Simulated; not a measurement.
Input and command of a calculation (plane waves; scalar-relativistic PAW potentials unless the input names others):

```yaml
crystal:
  lattice:
    - [3.8197500149, 0.0, 1.0e-10]
    - [0.0, 3.8197500149, 0.0]
    - [-1.9098750075, 0.0, 1.9018307523]
  atoms:
    - { symbol: Ir, position: [0.0, 0.0, 0.0], spin: 2.0 }
    - { symbol: Ir, position: [0.5, 0.5, 0.0] }
basis:
  ecutwfc: 420
kpoints:
  mp_grid: { grid: [9, 9, 18] }
hamiltonian:
  xc: lda
scf:
  occupations: { method: gaussian, width: 0.1 }
  max_iter: 60
output:
  forces: true
  eigenvalues: true
  stress: true
```

```bash
dft run input.yaml --threads 4 --pin off --max-ram 8192MiB --backend cpu --events-out ev --progress --plain --runs-dir out
```

Task: Will this input run?

Result: The program refuses it, because of a moment without spin polarisation (crystal.atoms[0].spin: not typed → 2.0). Without that key it is accepted.

Abridged log:
```
Error: inconsistent input (magnetization.spin_polarized): false but per-atom `spin:`, `per_species`, `initial_magnetization`, `magnetic_field`, or `spin_locking` is set
```